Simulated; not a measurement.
**Deforming BP**

```xyz
2
Lattice="0.0000 2.2690 2.2690 2.2690 0.0000 2.2690 2.2690 2.2690 0.0000" Properties=species:S:1:pos:R:3 pbc="T T T"
B     0.0000    0.0000    0.0000
P     3.4035    3.4035    3.4035
```

Atoms are numbered in the order listed.

The cell comes from COD entry 9008835, which wasn't checked; take it as a given geometry.

Computed with an electronic-structure code, DFT, LDA, all-electron LAPW, scalar-relativistic.

The runs use a Γ-centred 15×15×15 k mesh, Fermi–Dirac smearing of 0.05 eV, basis error target 1 meV/atom, no spin polarisation.

The unchanged cell is at -5.24 GPa.

Semilocal functionals give too small gaps.

x, y and z are the Cartesian axes of the cell as listed; fractional coordinates follow a strain, and an engineering shear is twice the off-diagonal strain component.

One change gave: energy change +8 meV/atom; stress change (xx, yy, zz, yz, xz, xy) 0.25, 0.25, 0.25, -3.88, -3.88, -3.88 GPa, compression positive; change of the force on P2 (0.115, 0.115, 0.115) eV/Å; gap on the k mesh 1.19 → 1.14 eV. Which change was it?
A. equal xy, yz and zx engineering shear strains of -3 %
B. equal xy, yz and zx engineering shear strains of -1 %
C. equal xy, yz and zx engineering shear strains of +2 %
D. equal xy, yz and zx engineering shear strains of +1 %
E. equal xy, yz and zx engineering shear strains of +3 %
F. equal xy, yz and zx engineering shear strains of -2 %

C. For equal xy, yz and zx engineering shear strains of -3 %: energy change +20 meV/atom; stress change (xx, yy, zz, yz, xz, xy) 0.60, 0.60, 0.60, 6.35, 6.35, 6.35 GPa, compression positive; change of the force on B1 (0.259, 0.259, 0.259) eV/Å; gap on the k mesh 1.19 → 1.07 eV. For equal xy, yz and zx engineering shear strains of -1 %: energy change +2 meV/atom; stress change (xx, yy, zz, yz, xz, xy) 0.06, 0.06, 0.06, 2.04, 2.04, 2.04 GPa, compression positive; change of the force on B1 (0.074, 0.074, 0.074) eV/Å; gap on the k mesh 1.19 → 1.16 eV. For equal xy, yz and zx engineering shear strains of -2 %: energy change +9 meV/atom; stress change (xx, yy, zz, yz, xz, xy) 0.26, 0.26, 0.26, 4.15, 4.15, 4.15 GPa, compression positive; change of the force on B1 (0.160, 0.160, 0.160) eV/Å; gap on the k mesh 1.19 → 1.13 eV. For equal xy, yz and zx engineering shear strains of +1 %: energy change +2 meV/atom; stress change (xx, yy, zz, yz, xz, xy) 0.06, 0.06, 0.06, -1.97, -1.97, -1.97 GPa, compression positive; change of the force on P2 (0.063, 0.063, 0.063) eV/Å; gap on the k mesh 1.19 → 1.17 eV. For equal xy, yz and zx engineering shear strains of +3 %: energy change +19 meV/atom; stress change (xx, yy, zz, yz, xz, xy) 0.55, 0.55, 0.55, -5.73, -5.73, -5.73 GPa, compression positive; change of the force on B1 (-0.158, -0.158, -0.158) eV/Å; gap on the k mesh 1.19 → 1.07 eV.

Cost: 7 timed runs behind this (inputs of 2 atoms) took 19 to 42 s of wall time each (median 41 s), on one thread of Arm Neoverse V1 or Arm Neoverse V2. Launch command: `dft run input.yaml --threads 1 --pin off --max-ram 3072MiB --backend cpu --events-out ev --progress --plain --runs-dir out`. The hosts were shared, so the times are rough. The program was a development build.
